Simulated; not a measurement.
Input, command and steps of a relaxation.

```yaml
crystal:
  lattice:
    - [-2.0678698025, 2.0678698025, 4.0481207478]
    - [2.0678698025, -2.0678698025, 4.0481207478]
    - [2.0678698025, 2.0678698025, -4.0481207478]
  atoms:
    - { symbol: Sn, position: [0.0, 0.0, 0.0] }
    - { symbol: F, position: [0.2349622557, 0.2349622557, 0.0] }
    - { symbol: F, position: [0.7650377443, 0.7650377443, 0.0] }
    - { symbol: F, position: [0.5, 0.0, 0.5] }
    - { symbol: F, position: [0.0, 0.5, 0.5] }
basis:
  ecutwfc: 420
kpoints:
  mp_grid: { grid: [8, 8, 8] }
hamiltonian:
  xc: pbe
  dispersion: d3bj
scf:
  occupations: { method: gaussian, width: 0.02 }
output:
  forces: true
  stress: true
  eigenvalues: true
  write_density: true
  write_potential: true
  elf: true
  volumetric_format: npy
relax:
  adjacent_minimum: "off"
  f_tol: 0.005
  max_steps: 80
  cell: { stress_tol: 0.05 }
```

```bash
dft run input.yaml --threads 1 --pin off --max-ram 2560MiB --backend cpu --events-out ev --progress --plain --runs-dir out
```

Theory: DFT PBE+D3(BJ), scalar-relativistic, plane waves, PAW.

Of 6 frames 6 are shown, positions in Å and forces in eV/Å; the SCF threshold varies from step to step. Steps run on the plane waves of an earlier cell, with a Pulay correction in the pressure. The basis is chosen afresh for the last frame, the zero of the energies, and at times for earlier ones too; energy and pressure step there, also at an unchanged geometry.

```xyz
5
Lattice="-2.0679 2.0679 4.0481 2.0679 -2.0679 4.0481 2.0679 2.0679 -4.0481" Properties=species:S:1:pos:R:3:forces:R:3 pbc="T T T" step=1 free_energy_over_end_meV_per_atom=0.07 pressure_GPa=0.17
Sn    0.0000    0.0000    0.0000    0.0000    0.0000    0.0000
F     0.0000    0.0000    1.9023    0.0000    0.0000   -0.0119
F     0.0000    0.0000    6.1939    0.0000    0.0000    0.0119
F     0.0000    2.0679    0.0000    0.0000    0.0000    0.0000
F     2.0679    0.0000    0.0000    0.0000    0.0000    0.0000
5
Lattice="-2.0687 2.0687 4.0708 2.0687 -2.0687 4.0708 2.0687 2.0687 -4.0708" Properties=species:S:1:pos:R:3:forces:R:3 pbc="T T T" step=2 free_energy_over_end_meV_per_atom=0.42 pressure_GPa=-0.01
Sn    0.0000    0.0000    0.0000    0.0000    0.0000    0.0000
F     0.0000    0.0000    1.9020    0.0000    0.0000   -0.0060
F     0.0000    0.0000    6.2396    0.0000    0.0000    0.0060
F     0.0000    2.0687    0.0000    0.0000    0.0000    0.0000
F     2.0687    0.0000    0.0000    0.0000    0.0000    0.0000
5
Lattice="-2.0688 2.0688 4.0718 2.0688 -2.0688 4.0718 2.0688 2.0688 -4.0718" Properties=species:S:1:pos:R:3:forces:R:3 pbc="T T T" step=3 free_energy_over_end_meV_per_atom=0.44 pressure_GPa=0.00
Sn    0.0000    0.0000    0.0000    0.0000    0.0000    0.0000
F     0.0000    0.0000    1.9018    0.0000    0.0000   -0.0008
F     0.0000    0.0000    6.2418    0.0000    0.0000    0.0008
F     0.0000    2.0688    0.0000    0.0000    0.0000    0.0000
F     2.0688    0.0000    0.0000    0.0000    0.0000    0.0000
5
Lattice="-2.0688 2.0688 4.0718 2.0688 -2.0688 4.0718 2.0688 2.0688 -4.0718" Properties=species:S:1:pos:R:3:forces:R:3 pbc="T T T" step=4 free_energy_over_end_meV_per_atom=0.00 pressure_GPa=0.06
Sn    0.0000    0.0000    0.0000    0.0000    0.0000    0.0000
F     0.0000    0.0000    1.9018    0.0000    0.0000   -0.0015
F     0.0000    0.0000    6.2418    0.0000    0.0000    0.0015
F     0.0000    2.0688    0.0000    0.0000    0.0000    0.0000
F     2.0688    0.0000    0.0000    0.0000    0.0000    0.0000
5
Lattice="-2.0693 2.0693 4.0767 2.0693 -2.0693 4.0767 2.0693 2.0693 -4.0767" Properties=species:S:1:pos:R:3:forces:R:3 pbc="T T T" step=5 free_energy_over_end_meV_per_atom=0.11 pressure_GPa=0.00
Sn    0.0000    0.0000    0.0000    0.0000    0.0000    0.0000
F     0.0000    0.0000    1.9017    0.0000    0.0000   -0.0003
F     0.0000    0.0000    6.2517    0.0000    0.0000    0.0003
F     0.0000    2.0693    0.0000    0.0000    0.0000    0.0000
F     2.0693    0.0000    0.0000    0.0000    0.0000    0.0000
5
Lattice="-2.0693 2.0693 4.0767 2.0693 -2.0693 4.0767 2.0693 2.0693 -4.0767" Properties=species:S:1:pos:R:3:forces:R:3 pbc="T T T" step=6 free_energy_over_end_meV_per_atom=0.00 pressure_GPa=0.01
Sn    0.0000    0.0000    0.0000    0.0000    0.0000    0.0000
F     0.0000    0.0000    1.9017    0.0000    0.0000   -0.0005
F     0.0000    0.0000    6.2517    0.0000    0.0000    0.0005
F     0.0000    2.0693    0.0000    0.0000    0.0000    0.0000
F     2.0693    0.0000    0.0000    0.0000    0.0000    0.0000
```

The run took 38 s on 1 thread of Arm Neoverse V2 (shared host), peak memory 0.4 GiB.